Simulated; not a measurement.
## SnCl2 — ³⁷Cl NMR of the central transition

Cell: a Materials Project structure (computed, not necessarily an observed phase), atoms as given.

Space group Pnma (No. 62); a = 8.0636, b = 4.2895, c = 9.6226 Å.

| site | Wyckoff | site symmetry | x | y | z |
| --- | --- | --- | --- | --- | --- |
| Sn | 4c | .m. | 0.7734 | 0.7500 | 0.5626 |
| Cl5 | 4c | .m. | 0.5220 | 0.2500 | 0.8527 |
| Cl6 | 4c | .m. | 0.1444 | 0.2500 | 0.0785 |

One atom of each set is listed.

Computed with an electronic-structure code: DFT, r2SCAN, plane waves and PAW, scalar-relativistic, 500 eV cutoff, Γ-centred 4×7×3 k-points, Fermi–Dirac smearing 0.02 eV.

³⁷Cl has I = 3/2 and Q = -63.93 mb (Pyykkö 2018); at 21.1 T its Larmor frequency is ν₀ = 73.4 MHz. Only the quadrupole interaction is simulated: positions count from each site's isotropic chemical shift, and shift anisotropy, dipolar and J coupling are left out.

The Cl sites: Cl5 (4 atoms; 3 Sn at 2.61–3.05 Å); Cl6 (4 atoms; 2 Sn at 2.74 Å, angle 103°).

Fitted components of the simulated spectrum:

```json
{"component": "A", "|C_Q| (MHz)": "11.4", "η": "0.09"}
{"component": "B", "|C_Q| (MHz)": "12.8", "η": "0.57"}
```

Problem. Which site most likely gives which component?

Solution. By the calculation, A is Cl5, B is Cl6. At Cl5 V_zz points along its shortest bond, to Sn (within 9°). At Cl6 V_zz stands upright on the plane of its two bonds (within 2°). Like point charges on the first shell alone (each adding as 1/d³) would give the same order.

Without spin–orbit coupling (the program notes it for Sn) the gradients can shift by some per cent, and by up to a factor of two, as the program warns.

Run time: the run behind this (12 atoms in its input) needed 77 s (wall time) on one thread of Arm Neoverse V2. Command: `dft run input.yaml --threads 1 --pin off --max-ram 2560MiB --backend cpu --events-out ev --progress --plain --runs-dir out`. The host was shared with other jobs. The program was a development build.
